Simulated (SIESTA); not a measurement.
Crystal: SiO2.

```
Si O
1.0
     4.23317    0.00000    0.00000
     0.00000    4.23317    0.00000
     0.00000    0.00000    2.69349
Si O
2 4
Direct
  0.00000 0.00000 0.00000
  0.50000 0.50000 0.50000
  0.80684 0.19316 0.50000
  0.30684 0.30684 0.00000
  0.19316 0.80684 0.50000
  0.69316 0.69316 0.00000
```

The cell comes from a database or a generator and needn't be the stable form of this composition.

Base run:

| Quantity | Value |
| --- | --- |
| Program | SIESTA 5.4.2 |
| Functional | LDA |
| Potentials or basis | PseudoDojo 0.4 standard (LDA files) |
| Basis | DZP (energy shift 0.003 Ry) |
| Grid cutoff | 800 Ry |
| Energy shift | 0.003 Ry |
| k mesh | 6 × 6 × 10 |
| Occupations | fermi-dirac, width 0.05 eV |
| Spin | no spin polarisation |

Its results: band gap on the k mesh 4.95 eV, direct; pressure -12.4 GPa; largest force 0.114 eV/Å.

Problem. The run is repeated on the same cell with these changes: functional from LDA to AM05; potentials or basis from PseudoDojo 0.4 standard (LDA files) to PseudoDojo 0.4 standard (PBEsol files). What comes out?

Solution. Band gap on the k mesh 4.89 eV, direct; pressure -4.4 GPa; largest force 0.016 eV/Å.

Caveats: the basis of atomic orbitals isn't converged, which shifts pressures, moduli and gaps; the potentials were made for another functional, which shifts forces and pressure (some runs).

Wall times with 6 atoms in the input: AM05 band structure, 4.3 min on one thread of AMD EPYC 7R43 (Zen 3); LDA band structure, 6.3 min on one thread of Intel Xeon at 2.5 GHz (Skylake/Cascade Lake). Launch command of the longer: `siesta < SiO2.fdf > SiO2.out 2>&1`. Each time covers all that its run computed. The hosts were shared with other jobs, which can slow a run.
